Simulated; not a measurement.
**Perturbing BaTiO3**

Base: a COD entry whose atoms were relaxed with PBE, the cell held.

```xyz
5
Lattice="3.9841 0.0000 0.0000 0.0000 2.8371 2.8458 0.0000 -2.8371 2.8458" Properties=species:S:1:pos:R:3 pbc="T T T"
Ba    0.0000    0.0000    0.0382
Ti    1.9921    0.0000    2.9613
O     0.0000    0.0000    2.7992
O     1.9921   -1.3929    4.2044
O     1.9921    1.3929    4.2044
```

Atoms are numbered from 1 in the order listed; like atoms form one site, named after its first atom.

Method: Kohn–Sham DFT, PBE, plane waves and PAW, scalar-relativistic, 420 eV cutoff, Γ-centred 8×8×8 k-points, Fermi–Dirac smearing 0.02 eV.

Gradients in 10²¹ V/m²:

```json
{"site": "Ba", "atoms": "1", "V_zz base": "0.55", "η base": "0.50", "V_zz variant": "-1.56", "η variant": "0.01"}
{"site": "Ti", "atoms": "2", "V_zz base": "0.87", "η base": "0.35", "V_zz variant": "1.11", "η variant": "0.51"}
{"site": "O3", "atoms": "3", "V_zz base": "2.83", "η base": "0.02", "V_zz variant": "2.92", "η variant": "0.06"}
{"site": "O4", "atoms": "4, 5", "V_zz base": "1.96", "η base": "0.01", "V_zz variant": "1.90", "η variant": "0.05"}
```

Task: Which change was made?
A. z stretched by 2 %, ions relaxed
B. volume scaled by 0.98, ions relaxed
C. volume scaled by 1.06, ions relaxed
D. z compressed by 1 %, ions relaxed

Result: A. The largest change of V_zz along a kept axis is on Ti, from 0.87 to 1.11. The whole tensor moves most on Ba, by 1.15 along its most changed direction. In per cent, |V_zz| changes by +27 on Ti, -3 to +3 on O (all sites that start above 0.5, bar those whose gradient vanishes or changes sign or whose main axis turns by over 40°). On Ti V_xx and V_yy change places (or their axes turn by over 50°), so the two values of η hide a larger change. On Ba the largest principal value lies along another axis in the second run, so the two V_zz can't be compared directly.

Without spin–orbit coupling (the program notes it for Ba) the gradients can shift by some per cent, and by up to a factor of two, as the program warns.

Run times: 5 timed runs behind this (inputs of 5 atoms) needed 50 to 78 s of wall time each (median 59 s), on one thread of Intel Xeon Platinum 8488C (Sapphire Rapids). Launch command: `dft run input.yaml --threads 1 --pin off --max-ram 3072MiB --backend cpu --events-out ev --progress --plain --runs-dir out`. The hosts were shared with other jobs. The program was a development build.
